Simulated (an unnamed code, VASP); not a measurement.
# AlN in two plane-wave programs

Aim: how closely do two programs agree when they are given the same cell, functional and k mesh? The cell is a member of a volume series, scaled by 0.9 from a relaxed one, so a pressure remains.

Method: plane waves, with VASP 6.6.1 beside it; zone-centre phonons at LDA, in the unnamed code.

## 1. The structure

The structure is hexagonal, space group P6_3mc (No. 186). Conventional cell: a = 2.996 Å, b = 2.996 Å, c = 4.743 Å, α = 90.00°, β = 90.00°, γ = 120.00°. Nearest to Al lie 4 N at 1.81 to 1.83 Å. Nearest to N lie 4 Al at 1.81 to 1.83 Å. Farther neighbours and most contacts between anions are not listed.

Structure file:

```xyz
4
Lattice="2.9957 0.0000 0.0000 -1.4979 2.5944 0.0000 0.0000 0.0000 4.7433" Properties=species:S:1:pos:R:3 pbc="T T T"
Al    0.0000    1.7296    4.7357
Al    1.4979    0.8648    2.3641
N     0.0000    1.7296    1.8195
N     1.4979    0.8648    4.1912
```

## 2. VASP: zone-centre phonons, LDA, volume scaled by 0.9

Second derivatives magnify differences that forces hide, and they need a tight electronic threshold.

Lines of VASP's logs that name or quote its potential files are left out.

File INCAR:

```
SYSTEM = AlN
PREC = Accurate
ENCUT = 560
EDIFF = 1E-08
NELM = 100
ISMEAR = 0
SIGMA = 0.03
LREAL = .FALSE.
ALGO = Normal
GGA = CA
NBANDS = 14
LORBIT = 11
LWAVE = .FALSE.
LCHARG = .FALSE.
KPAR = 8
IBRION = 8
LEPSILON = .TRUE.
LPEAD = .TRUE.
ISIF = 2
```

File POSCAR:

```
AlN
1.0
    2.9957226178      0.0000000000      0.0000000000
   -1.4978613088      2.5943718912      0.0000000000
    0.0000000000      0.0000000000      4.7433158238
Al N
2 2
Direct
    0.3333333300      0.6666666700      0.9984012643
    0.6666666700      0.3333333300      0.4984012643
    0.3333333300      0.6666666700      0.3835987357
    0.6666666700      0.3333333300      0.8835987357
```

File KPOINTS:

```
Automatic mesh
0
Gamma
14 14 8
0 0 0
```

PAW data sets: Al and N (LDA family, release 64).

The run is started by

```console
mpirun -np 8 vasp_std
```

Numbers of over 12 decimals in the logs are rounded to 6 here.

The log of the run:

```text
[banner, memory and clock lines left out]
running    8 mpi-ranks, on    1 nodes
 distrk:  each k-point on    1 cores,    8 groups
 distr:  one band on    1 cores,    1 groups

 POSCAR found type information on POSCAR AlN
 POSCAR found :  2 types and       4 ions
|                                                                             |
|           W    W    AA    RRRRR   N    N  II  N    N   GGGG   !!!           |
|           W    W   A  A   R    R  NN   N  II  NN   N  G    G  !!!           |
|           W    W  A    A  R    R  N N  N  II  N N  N  G       !!!           |
|           W WW W  AAAAAA  RRRRR   N  N N  II  N  N N  G  GGG   !            |
|           WW  WW  A    A  R   R   N   NN  II  N   NN  G    G                |
|           W    W  A    A  R    R  N    N  II  N    N   GGGG   !!!           |
|                                                                             |
|     For optimal performance we recommend to set                             |
|       NCORE = 2 up to number-of-cores-per-socket                            |
|     NCORE specifies how many cores store one orbital (NPAR=cpu/NCORE).      |
|     This setting can greatly improve the performance of VASP for DFT.       |
|     The default, NCORE=1 might be grossly inefficient on modern             |
|     multi-core architectures or massively parallel machines. Do your        |
|     Unfortunately you need to use the default for GW and RPA                |
|     calculations (for HF NCORE is supported but not extensively tested      |
|     yet).                                                                   |
|                                                                             |

 LDA part: xc-table for (Slater(with rela. corr.)+CA(PZ))
 , standard interpolation
 POSCAR, INCAR and KPOINTS ok, starting setup
 FFT: planning ... GRIDC
 FFT: planning ... GRID_SOFT
 FFT: planning ... GRID
 WAVECAR not read
 entering main loop
       N       E                     dE             d eps       ncg     rms          rms(c)
DAV:   1     0.475510854308E+02    0.47551E+02   -0.80658E+03  3360   0.111E+03
DAV:   2    -0.347493473693E+02   -0.82300E+02   -0.75286E+02  4618   0.208E+02
DAV:   3    -0.381567259163E+02   -0.34074E+01   -0.33948E+01  4458   0.441E+01
DAV:   4    -0.381748040848E+02   -0.18078E-01   -0.18076E-01  3840   0.390E+00
DAV:   5    -0.381749752238E+02   -0.17114E-03   -0.17113E-03  4500   0.372E-01    0.132E+01
DAV:   6    -0.326455126909E+02    0.55295E+01   -0.14503E+01  4086   0.285E+01    0.479E+00
DAV:   7    -0.325792505118E+02    0.66262E-01   -0.94967E-01  4320   0.615E+00    0.299E+00
DAV:   8    -0.325250609325E+02    0.54190E-01   -0.94243E-02  3930   0.265E+00    0.449E-01
DAV:   9    -0.325187532033E+02    0.63077E-02   -0.14754E-02  4518   0.874E-01    0.211E-01
DAV:  10    -0.325189147175E+02   -0.16151E-03   -0.81540E-04  3846   0.208E-01    0.114E-01
DAV:  11    -0.325188591025E+02    0.55615E-04   -0.92764E-05  4464   0.823E-02    0.198E-02
DAV:  12    -0.325188585454E+02    0.55709E-06   -0.17722E-06  4146   0.102E-02    0.683E-03
DAV:  13    -0.325188583983E+02    0.14713E-06   -0.60885E-07  4446   0.601E-03    0.563E-04
DAV:  14    -0.325188584111E+02   -0.12800E-07   -0.32168E-08  3906   0.132E-03    0.908E-04
DAV:  15    -0.325188584114E+02   -0.35016E-09   -0.24269E-09  2862   0.379E-04
   1 F= -.32518858E+02 E0= -.32518858E+02  d E =-.191767E-12
 Linear response reoptimize wavefunctions to high precision
DAV:   1    -0.325188584108E+02    0.65143E-09   -0.16138E-09  3036   0.316E-04
DAV:   2    -0.325188584108E+02   -0.21146E-10   -0.62243E-11  2400   0.702E-05
 Linear response to external field (no local field effect), progress :
  Direction:   1
       N       E                     dE             d eps       ncg     rms          rms(c)
RMM:   1    -0.293633677284E+00   -0.29363E+00   -0.88769E-01  2861   0.275E+00
RMM:   2    -0.299640349506E+00   -0.60067E-02   -0.31456E-03  2880   0.335E-01
RMM:   3    -0.299684234295E+00   -0.43885E-04   -0.35824E-05  2880   0.325E-02
RMM:   4    -0.299684828319E+00   -0.59402E-06   -0.83030E-07  2878   0.425E-03
RMM:   5    -0.299684841118E+00   -0.12799E-07   -0.27073E-08  2572   0.612E-04
RMM:   6    -0.299684841343E+00   -0.22496E-09   -0.10453E-08  1092   0.122E-04
 change of polarisation eV/A/(eV/A) component  1 :     0.599    -0.187    -0.058
 dielectric tensor                  component  1 :     3.942    -0.916    -0.283
 Linear response to external field (no local field effect), progress :
  Direction:   2
       N       E                     dE             d eps       ncg     rms          rms(c)
RMM:   1    -0.397753433591E+00   -0.39775E+00   -0.13103E+00  2857   0.297E+00
RMM:   2    -0.404194812349E+00   -0.64414E-02   -0.36114E-03  2880   0.344E-01
[...]
RMM:   4    -0.374284942141E+00   -0.40848E-06   -0.70582E-07  2876   0.359E-03
RMM:   5    -0.374284946548E+00   -0.44069E-08   -0.31800E-08  2481   0.505E-04
 change of polarisation eV/A/(eV/A) component  3 :    -0.058    -0.036     0.749
 dielectric tensor                  component  3 :    -0.283    -0.176     4.674
 Linear response to external field, progress :
  Direction:   1
       N       E                     dE             d eps       ncg     rms          rms(c)
[...]
RMM:   6    -0.377423336114E+00   -0.37472E-03   -0.10363E-05  5941   0.216E-02    0.512E-03
RMM:   7    -0.377527303840E+00   -0.10397E-03   -0.40353E-07  6221   0.452E-03    0.991E-04
RMM:   8    -0.377533442989E+00   -0.61391E-05   -0.21719E-08  6301   0.832E-04    0.159E-04
RMM:   9    -0.377533329522E+00    0.11347E-06   -0.20303E-09  5657   0.185E-04    0.199E-05
RMM:  10    -0.377533158826E+00    0.17070E-06   -0.80311E-09  3898   0.688E-05    0.598E-06
 change of polarisation eV/A/(eV/A) component  3 :    -0.057    -0.036     0.710
 dielectric tensor                  component  3 :    -0.281    -0.176     4.483
 Linear response DOF=           4
 Linear response progress:
  Degree of freedom:   1/  4
       N       E                     dE             d eps       ncg     rms          rms(c)
RMM:   1    -0.711678985662E-02   -0.71168E-02    0.15608E-03 52244   0.803E-01
RMM:   2    -0.649142894484E-02    0.62536E-03   -0.30397E-04 36794   0.135E-01    0.105E-01
RMM:   3    -0.635369045871E-02    0.13774E-03   -0.10405E-04 38373   0.688E-02    0.558E-02
RMM:   4    -0.638621509247E-02   -0.32525E-04   -0.87827E-05 37867   0.637E-02    0.859E-03
RMM:   5    -0.638910206970E-02   -0.28870E-05   -0.20508E-06 40086   0.916E-03    0.917E-04
RMM:   6    -0.638937052544E-02   -0.26846E-06    0.67825E-07 41244   0.935E-04    0.391E-04
RMM:   7    -0.638833423364E-02    0.10363E-05   -0.27462E-08 41651   0.514E-04    0.295E-05
RMM:   8    -0.638838102996E-02   -0.46796E-07    0.45575E-09 42134   0.845E-05    0.171E-05
RMM:   9    -0.638835531271E-02    0.25717E-07    0.26004E-08 42415   0.265E-05    0.207E-06
RMM:  10    -0.638835801509E-02   -0.27024E-08    0.16149E-08 41032   0.108E-05    0.952E-07
 first order change of Fermi-energy   0.10398E+00
 force on displaced ion       1 direction 1 : -22.213  -0.000   0.000
 Born effective charge ion    1 direction 1 :   2.492   0.000   0.000
 Linear response progress:
  Degree of freedom:   2/  4
       N       E                     dE             d eps       ncg     rms          rms(c)
RMM:   1    -0.201754583062E-01   -0.20175E-01    0.17334E-02 13191   0.141E+00
RMM:   2    -0.128183566365E-01    0.73571E-02   -0.25464E-03  7608   0.371E-01    0.135E-01
RMM:   3    -0.123551668496E-01    0.46319E-03   -0.95379E-04  7841   0.177E-01    0.566E-02
RMM:   4    -0.122772167576E-01    0.77950E-04   -0.73407E-05  8351   0.431E-02    0.292E-02
RMM:   5    -0.122639439828E-01    0.13273E-04   -0.39635E-05  8511   0.319E-02    0.632E-03
RMM:   6    -0.122612378094E-01    0.27062E-05   -0.10416E-05  8642   0.927E-03    0.162E-03
RMM:   7    -0.122595482985E-01    0.16895E-05   -0.97064E-08  8662   0.260E-03    0.647E-04
RMM:   8    -0.122603094574E-01   -0.76116E-06   -0.93512E-07  8767   0.116E-03    0.147E-04
RMM:   9    -0.122603505829E-01   -0.41125E-07   -0.87291E-07  8966   0.197E-04    0.304E-05
RMM:  10    -0.122602961589E-01    0.54424E-07   -0.41075E-08  9035   0.476E-05    0.120E-05
RMM:  11    -0.122603287610E-01   -0.32602E-07   -0.30901E-07  8931   0.196E-05    0.170E-06
RMM:  12    -0.122603276850E-01    0.10760E-08   -0.30287E-07  8294   0.116E-05    0.998E-07
RMM:  13    -0.122603169393E-01    0.10746E-07   -0.20308E-07  6622   0.101E-05    0.160E-07
RMM:  14    -0.122603171871E-01   -0.24776E-09   -0.19841E-07  6076   0.994E-06    0.343E-08
 first order change of Fermi-energy   0.44580E+00
 force on displaced ion       1 direction 3 :   0.000  -0.000 -26.892
 Born effective charge ion    1 direction 3 :  -0.000   0.000   2.677
 Linear response progress:
  Degree of freedom:   3/  4
       N       E                     dE             d eps       ncg     rms          rms(c)
RMM:   1    -0.236807850092E+00   -0.23681E+00    0.19977E-01 43208   0.324E+00
RMM:   2    -0.236172006947E+00    0.63584E-03   -0.34559E-03 35952   0.431E-01    0.212E-01
RMM:   3    -0.236831827901E+00   -0.65982E-03   -0.12121E-03 33632   0.228E-01    0.102E-01
RMM:   4    -0.238820790703E+00   -0.19890E-02   -0.11516E-03 35021   0.207E-01    0.220E-02
RMM:   5    -0.238794142479E+00    0.26648E-04   -0.29909E-05 40270   0.373E-02    0.249E-03
RMM:   6    -0.238841947746E+00   -0.47805E-04    0.34228E-07 41661   0.479E-03    0.904E-04
RMM:   7    -0.238844481434E+00   -0.25337E-05    0.17296E-06 42036   0.899E-04    0.841E-05
RMM:   8    -0.238843855137E+00    0.62630E-06    0.37158E-07 42402   0.175E-04    0.346E-05
RMM:   9    -0.238843769674E+00    0.85464E-07    0.19999E-07 42586   0.694E-05    0.490E-06
RMM:  10    -0.238843840399E+00   -0.70725E-07    0.12912E-07 42717   0.423E-05    0.184E-06
RMM:  11    -0.238843841980E+00   -0.15813E-08    0.12432E-07 40103   0.339E-05    0.408E-07
RMM:  12    -0.238843838399E+00    0.35813E-08    0.11023E-07 35836   0.312E-05    0.156E-07
RMM:  13    -0.238843837592E+00    0.80693E-09    0.10728E-07 33091   0.306E-05    0.548E-08
 first order change of Fermi-energy   0.84482E+00
 force on displaced ion       3 direction 1 : -22.396   0.000  -0.000
 Born effective charge ion    3 direction 1 :  -2.492  -0.000   0.000
 Linear response progress:
  Degree of freedom:   4/  4
       N       E                     dE             d eps       ncg     rms          rms(c)
RMM:   1    -0.255263097135E+00   -0.25526E+00    0.21038E-01  9126   0.325E+00
RMM:   2    -0.253034300893E+00    0.22288E-02   -0.33826E-03  7716   0.438E-01    0.216E-01
RMM:   3    -0.252986548157E+00    0.47753E-04   -0.23682E-03  7623   0.276E-01    0.968E-02
RMM:   4    -0.254366043985E+00   -0.13795E-02   -0.11019E-03  8060   0.177E-01    0.243E-02
RMM:   5    -0.254566061971E+00   -0.20002E-03   -0.35424E-05  8313   0.341E-02    0.632E-03
RMM:   6    -0.254643817509E+00   -0.77756E-04   -0.21396E-06  8806   0.669E-03    0.244E-03
RMM:   7    -0.254636336166E+00    0.74813E-05   -0.20744E-06  8291   0.251E-03    0.546E-04
RMM:   8    -0.254639946613E+00   -0.36104E-05   -0.93434E-07  8973   0.714E-04    0.227E-04
RMM:   9    -0.254639223625E+00    0.72299E-06   -0.30561E-07  8729   0.257E-04    0.232E-05
RMM:  10    -0.254639358421E+00   -0.13480E-06   -0.28229E-07  9086   0.674E-05    0.171E-05
RMM:  11    -0.254639357216E+00    0.12059E-08   -0.12457E-07  9022   0.416E-05    0.475E-06
RMM:  12    -0.254639350380E+00    0.68360E-08   -0.92935E-08  8686   0.371E-05    0.130E-06
 first order change of Fermi-energy  -0.44765E+00
 force on displaced ion       3 direction 3 :   0.000  -0.000 -25.836
 Born effective charge ion    3 direction 3 :  -0.000  -0.000  -2.677
 Born effective charges drift removed
 Linear response finished
```

[end of part 1 of 3]

[Lines on the potential files, build, host, timing and source positions are cut from VASP's logs without a mark.]

[Logs are printed without paths, hosts, clocks, repeated set-up lines and the standing remarks that a program may print on its own settings, such as how far it seeks lower states.]

[Hosts, paths, dates, database ids (printed as entryN), source tags and the programs' standing remarks are cut or masked in the printed files.]
